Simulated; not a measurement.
Input of a run:

The input input.yaml:

```yaml
crystal:
  lattice:
    - [2.8411024619, -1.6455321026, 0.0]
    - [2.8411024619, 1.6455321026, 0.0]
    - [-1.8915224924, 0.0, 5.6028914484]
  atoms:
    - { symbol: Ru, position: [0.422942, 0.422942, 0.545488] }
    - { symbol: K, position: [0.927712, 0.927712, 0.059183] }
    - { symbol: "N", position: [0.731345, 0.731345, 0.468328] }
hamiltonian:
  xc: pbesol
  pseudopotentials: { kind: paw }
kpoints:
  mp_grid: { grid: [9, 9, 5] }
  band_path:
    path:
      - [[0.0, 0.0, 0.0], [-0.5, -0.5, 0.0], [-0.5286080754, -0.5286080754, 0.1861611153], [-0.5, -0.5, 0.5], [-0.685290407, -0.314709593, 0.5]]
      - [[-0.314709593, 0.314709593, 0.5], [0.0, 0.0, 0.5], [-0.4713919246, -0.4713919246, 0.8138388847]]
      - [[-0.5, -0.5, 0.0], [-0.6565771195, -0.3434228805, 0.0]]
      - [[-0.3434228805, 0.3434228805, 0.0], [0.0, 0.0, 0.0], [-0.5, 0.0, 0.0]]
      - [[-0.5, 0.0, 0.5], [0.0, 0.0, 0.0]]
    npoints: 14
scf:
  occupations: { method: fermi_dirac, width: 0.05 }
  n_extra_bands: 7
output:
  forces: true
  stress: true
  eigenvalues: true
  fatbands: true
```

Potentials or basis: built-in PAW.

The run is started by

```console
$ dft run input.yaml --threads 2 --pin off --max-ram 5632MiB --backend cpu --events-out ev --progress --plain --runs-dir out
```

Question: Estimate the largest force.

Answer: 0.406 eV/Å.

Question: What does it give for the band gap along the path?

Answer: 0.57 eV, indirect (least direct gap 1.06 eV).

Question: Predict the pressure.

Answer: -5.4 GPa.

Question: Predict the band gap on the k mesh.

Answer: 0.59 eV, indirect (least direct gap 1.23 eV).

Forces on the atoms (eV/Å):
```
Ru   0.022  0.000 -0.405
K    0.001  0.000  0.063
N   -0.023  0.000  0.342
```

Caveat: the PAW data sets come from PBE, with cores solved anew for the run's functional, which leaves a small shift of forces and pressure. As with any semilocal functional, this PBEsol gap is likely too small.

The PBEsol band structure behind this (3 atoms in its input) needed 13 s on 2 threads of Arm Neoverse V1, with a peak memory of 0.43 GiB. The host was shared with other jobs. The program was a development build.
